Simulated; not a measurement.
Runs of the program on SiS2. The structure is orthorhombic, space group Ibam (No. 72). The conventional cell has a = 5.564 Å, b = 9.545 Å, c = 5.552 Å, α = 90.00°, β = 90.00°, γ = 90.00°. S (site symmetry m) has 2 Si at 2.13 Å as nearest neighbours. Si (site symmetry 222) is surrounded by 4 S at 2.13 Å.

| task | level | cutoff (eV) | basis error allowed | gap on the mesh (eV) | pressure (GPa) | largest force (eV/Å) |
| --- | --- | --- | --- | --- | --- | --- |
| band structure | PBE | 250 | 0.002 eV/atom | (c) | 2.4 | 0.29 |
| band structure | LDA | 252 | 0.002 eV/atom | 2.58 | -0.9 | (a) |
| band structure | PBEsol | 251 | 0.002 eV/atom | 2.69 | (b) | 0.18 |
| single point | PBEsol | 277 | 0.001 eV/atom | 2.69 | 0.7 | 0.18 |

Alike in all rows: potentials or basis all-electron LAPW, scalar-relativistic; no spin polarisation; cell as given; k mesh 7 × 7 × 7; smearing fermi-dirac 0.05 eV.

**Question.** Estimate the missing entries.

**Answer.** (a) 0.02; (b) 0.8; (c) 2.78.

Caveats: an odd mesh through Γ misses points on the zone boundary, where band edges often lie (some runs).

Not every run made on this cell is shown here.

Time and hardware: 4 timed runs behind this (inputs of 6 atoms) took 26 to 96 s of wall time each, on 4 threads of Intel Xeon Platinum 8259CL (Skylake/Cascade Lake) or Intel Xeon at 2.5 GHz (Skylake/Cascade Lake). The hosts were shared with other jobs. The program was a development build.
